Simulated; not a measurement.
Density of states of MnGe (P2_13, a = 4.680 Å, b = 4.680 Å, c = 4.680 Å, α = 90.00°, β = 90.00°, γ = 90.00°), in states per eV and primitive cell, averaged over bins of 0.4 eV. Method: DFT PBEsol, scalar-relativistic, plane waves, PAW.

Settings: cutoff 420 eV, Γ-centred mesh 8×8×8 on the computed 8-atom cell, Gaussian smearing of 0.10 eV; collinear spin from starting moments 2.1 2.1 2.1 2.1 0 0 0 0 μB.

The cell is relaxed at this level. The states (both spins) are summed by tetrahedra on a 12×12×12 mesh at the self-consistent density. Energies are bin centres; the table starts no lower than −8 eV and ends at 6 eV, or lower where the solved bands end.

It is a metal at this level.

```tsv
E − E_F (eV)	total	Mn 3d down	Mn 3d up	Ge 4p up	Ge 4p down	Ge 4s up	Ge 4s down
-7.85	1.55	0.12	0.19	0.11	0.11	0.51	0.46
-7.45	1.16	0.13	0.11	0.04	0.08	0.27	0.48
-7.05	0.00	0.00	0.00	0.00	0.00	0.00	0.00
-6.65	0.17	0.00	0.02	0.12	0.00	0.01	0.00
-6.25	1.25	0.05	0.12	0.48	0.37	0.04	0.02
-5.85	1.84	0.10	0.26	0.67	0.51	0.07	0.05
-5.45	3.20	0.26	0.51	1.01	0.97	0.10	0.08
-5.05	2.77	0.28	0.46	0.76	0.85	0.09	0.10
-4.65	3.24	0.28	0.63	1.06	0.84	0.09	0.09
-4.25	3.94	0.36	0.91	1.03	1.17	0.11	0.12
-3.85	3.89	0.44	1.18	0.95	0.92	0.09	0.12
-3.45	4.06	0.43	1.68	0.84	0.79	0.07	0.08
-3.05	5.81	0.76	2.68	0.83	1.10	0.10	0.12
-2.65	8.08	0.90	5.01	0.88	0.77	0.10	0.08
-2.25	9.06	1.37	5.18	0.96	0.97	0.07	0.11
-1.85	7.69	1.87	3.65	0.58	1.05	0.05	0.14
-1.45	10.05	3.77	4.30	0.22	1.20	0.03	0.06
-1.05	10.68	3.62	5.87	0.21	0.59	0.04	0.03
-0.65	7.41	2.68	3.64	0.26	0.49	0.07	0.03
-0.25	6.09	1.99	3.38	0.30	0.21	0.06	0.02
0.15	4.57	2.87	1.16	0.19	0.16	0.04	0.02
0.55	6.11	4.18	1.16	0.27	0.16	0.16	0.03
0.95	7.14	4.90	1.12	0.45	0.19	0.26	0.05
1.35	5.49	3.47	0.97	0.47	0.14	0.28	0.03
1.75	5.25	2.82	0.95	0.72	0.22	0.35	0.04
2.15	4.68	2.11	0.69	0.72	0.38	0.35	0.26
2.55	3.41	1.31	0.46	0.64	0.31	0.23	0.30
2.95	5.05	1.82	0.52	0.93	0.74	0.26	0.44
3.35	3.30	0.99	0.30	0.70	0.59	0.14	0.30
3.75	3.49	0.86	0.30	0.84	0.68	0.13	0.23
4.15	3.92	0.83	0.28	0.95	0.91	0.12	0.19
4.55	3.65	0.57	0.26	1.02	0.82	0.12	0.12
4.95	4.13	0.61	0.20	0.98	1.13	0.10	0.15
5.35	4.01	0.48	0.19	1.04	1.09	0.07	0.10
5.75	3.29	0.32	0.14	0.95	0.87	0.04	0.06
```

The columns after the total are the main Löwdin projections on the occupied valence shells of the potentials; 4 others are left out. The rest of the total lies in those, in shells that are empty in the free atom, which aren't projected, and between the atoms.

Only parallel moments were tried here.

Only this magnetic start was tried.

Whether MnGe exists in this form wasn't checked.

Time and hardware: 3 timed runs behind this (inputs of 2 to 29 atoms) took 0.92 s to 4.7 min of wall time each, on 2 to 8 threads of AMD EPYC 7R43 (Zen 3), where recorded. Launch command of the longest: `dft run input.yaml --threads 2 --pin off --max-ram 5120MiB --backend cpu --events-out ev --progress --plain --runs-dir out`. Some hosts were shared, so the times are rough. The program was a development build.
